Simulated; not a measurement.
# 4 guesses for SiO2 and where they end

Level of theory: DFT PBE, scalar-relativistic, plane waves, PAW. All cells share a 420 eV cutoff and Γ-centred k meshes spaced at most about 0.3 Å⁻¹ (about 0.25 or finer for metals, 2π included). No spin polarisation in the final relaxations.

Each guess was relaxed in cell and atoms at zero pressure, within the symmetry of its start. These are static total energies at zero pressure. Coordination counts O atoms around Si (those within 1.25 times the shortest such distance or 1.15 times the sum of covalent radii).

```json
{"guess": "1", "made from": "random cell", "start group": "Immm", "V start (Å³/atom)": "11.5", "end group": "?", "V end (Å³/atom)": "?", "coordination at the end": "?", "gap on mesh (eV)": "?", "E over the lowest end (meV/atom)": "?"}
{"guess": "2", "made from": "a cell as deposited in COD", "start group": "I-42d", "V start (Å³/atom)": "14.1", "end group": "I-42d", "V end (Å³/atom)": "15.5", "coordination at the end": "Si 4", "gap on mesh (eV)": "5.73", "E over the lowest end (meV/atom)": "0"}
{"guess": "3", "made from": "a cell as deposited in COD", "start group": "P4_2/mnm", "V start (Å³/atom)": "7.8", "end group": "P4_2/mnm (rutile)", "V end (Å³/atom)": "8.0", "coordination at the end": "Si 6", "gap on mesh (eV)": "5.04", "E over the lowest end (meV/atom)": "198"}
{"guess": "4", "made from": "a cell as deposited in COD", "start group": "P3_121", "V start (Å³/atom)": "12.6", "end group": "P3_121 (quartz)", "V end (Å³/atom)": "13.4", "coordination at the end": "Si 4", "gap on mesh (eV)": "5.68", "E over the lowest end (meV/atom)": "10"}
```

Guess 1 as it starts:

```xyz
3
Lattice="-1.6342 1.8696 2.8124 1.6342 -1.8696 2.8124 1.6342 1.8696 -2.8124" Properties=species:S:1:pos:R:3 pbc="T T T"
Si    1.6342    0.0000    0.0000
O     0.0000    1.8696    0.0000
O     0.0000    0.0000    0.0000
```

Question: Predict the end of this guess and its energy over the lowest end.

Answer: It ends in space group I4/mmm (No. 139), with a = 3.343 Å, c = 6.543 Å, 12.2 Å³/atom and no gap; its coordination is Si 4. It lies 1.09 eV/atom over the lowest end, above guess 3 and so the highest of the set. Counting O atoms around Si, this end and the lowest (guess 2) both have Si 4.

```yaml
crystal:
  lattice:
    - [-1.67141, 1.67141, 3.27153]
    - [1.67141, -1.67141, 3.27153]
    - [1.67141, 1.67141, -3.27153]
  atoms:
    - { symbol: Si, position: [0.50000, 0.50000, 0.00000] }
    - { symbol: O, position: [0.00000, 0.50000, 0.50000] }
    - { symbol: O, position: [0.50000, 0.00000, 0.50000] }
```

Energies over the elements count from the elements' standard structures at the same level (O₂ as a molecule), with no fitted energy shifts.

Question: Is the lowest end bound against the elements?

Answer: Yes: its formation energy is −2.786 eV/atom. It lies below the elements, which doesn't yet make it stable against other compounds or structures.

The k mesh leaves some 4 meV/atom of noise in the energy of each metallic cell. No dispersion correction is applied, so the spacing and binding between layers, chains or molecules are poorly described (I4/mmm), and this can change margins and order among such cells. Kohn–Sham gaps at this level usually fall short of measured ones. The zero gap of I4/mmm may come from the functional, which often closes small gaps. With atoms moved at random, I-42d came back. Other cells relaxed within their symmetry can be saddle points. Some structure types and database cells were kept out of the candidates from the start, so a known form may be missing.

Cost: 4 of the runs behind this (PBE cell relaxation; inputs of 3 to 9 atoms) took 33 s to 3.7 min of wall time each, on one thread of AMD EPYC (Zen 3). Launch command: `dft run input.yaml --threads 1 --pin off --max-ram 2560MiB --backend cpu --events-out ev --progress --plain --runs-dir out`. The hosts were shared, and the program was a development build.
